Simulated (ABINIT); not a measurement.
SiC (Moissanite 3C):

```
Si C
1.0
     0.00000    2.17900    2.17900
     2.17900    0.00000    2.17900
     2.17900    2.17900    0.00000
Si C
1 1
Direct
  0.00000 0.00000 0.00000
  0.75000 0.75000 0.75000
```

Base run:

* Program: ABINIT 10.8.3 (patched build)
* Functional: rPW86PBE
* Potentials or basis: JTH PAW PBE v2.0
* Cutoff: 544 eV
* k mesh: 10 × 10 × 10
* Occupations: fermi-dirac, width 0.05 eV
* Spin: no spin polarisation

Its results: band gap on the k mesh 1.66 eV, indirect (least direct gap 4.83 eV); pressure 7.3 GPa.

After a change of settings the same cell gave: band gap on the k mesh 1.28 eV, indirect (least direct gap 4.50 eV); pressure -0.6 GPa. Which change was it?
A. functional from rPW86PBE to PBE; k mesh from 10 × 10 × 10 to 6 × 6 × 6
B. functional from rPW86PBE to BP86; potentials or basis from JTH PAW PBE v2.0 to PseudoDojo NC SR PBE v0.4.1 standard; cutoff from 544 eV to 1116 eV
C. functional from rPW86PBE to WC
D. functional from rPW86PBE to LDA-VWN; potentials or basis from JTH PAW PBE v2.0 to PseudoDojo NC SR LDA v0.4.1 standard; cutoff from 544 eV to 1116 eV

C.

Caveats: the PAW data sets were made with another functional, which shifts forces and pressure a little.

Time and hardware: 15 timed runs behind this (inputs of 2 atoms) took 4.7 to 57 s of wall time each (median 33 s), on one thread of Arm Neoverse V1 or Arm Neoverse V2. Among them: PBE single point, 4.7 s; PBE band structure, 33 s; LDA-VWN band structure (2 runs), 20 to 57 s each; BP86 band structure, 54 s. Each time covers all that its run computed. The hosts were shared, so the times are rough.
